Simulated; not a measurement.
A run of the program:

The input input:

```
crystal:
  lattice:
    - [-2.4772904627, 2.4772904627, 3.6556712422]
    - [2.4772904627, -2.4772904627, 3.6556712422]
    - [2.4772904627, 2.4772904627, -3.6556712422]
  atoms:
    - { symbol: Si, position: [0.75, 0.25, 0.5] }
    - { symbol: Si, position: [0.0, 0.0, 0.0] }
    - { symbol: O, position: [0.875, 0.02821387, 0.65321387] }
    - { symbol: O, position: [0.77821387, 0.125, 0.15321387] }
    - { symbol: O, position: [0.97178613, 0.625, 0.84678613] }
    - { symbol: O, position: [0.375, 0.22178613, 0.34678613] }
hamiltonian:
  xc: hse06
  pseudopotentials: { kind: paw }
kpoints:
  mp_grid: { grid: [6, 6, 6] }
  band_path:
    path:
      - [[0.0, 0.0, 0.0], [0.0, 0.0, 0.5], [-0.2296093669, 0.2296093669, 0.5], [-0.3648046834, 0.3648046834, 0.3648046834], [0.0, 0.0, 0.0], [0.5, 0.5, -0.5], [0.3648046834, 0.6351953166, -0.3648046834], [0.0, 0.5, 0.0], [0.25, 0.25, 0.25], [0.5, 0.5, -0.2296093669], [0.5, 0.5, -0.5]]
      - [[0.0, 0.0, 0.5], [0.25, 0.25, 0.25]]
    npoints: 4
scf:
  occupations: { method: fermi_dirac, width: 0.05 }
  n_extra_bands: 15
output:
  forces: true
  stress: true
  eigenvalues: true
  fatbands: false
```

Hardware: 1 × NVIDIA H100 80GB HBM3 with 2 threads of AMD EPYC 7R13 Processor (Zen 3), with other jobs on the host.

Task: Estimate the wall time of this run.

Result: Run time: 2.2 min on 1 × NVIDIA H100 80GB HBM3 with 2 threads of AMD EPYC 7R13 Processor (Zen 3) (shared host), peak memory 3.2 GiB. Counts: scf iterations 13, plane waves 1769, k points 30, bands 31.
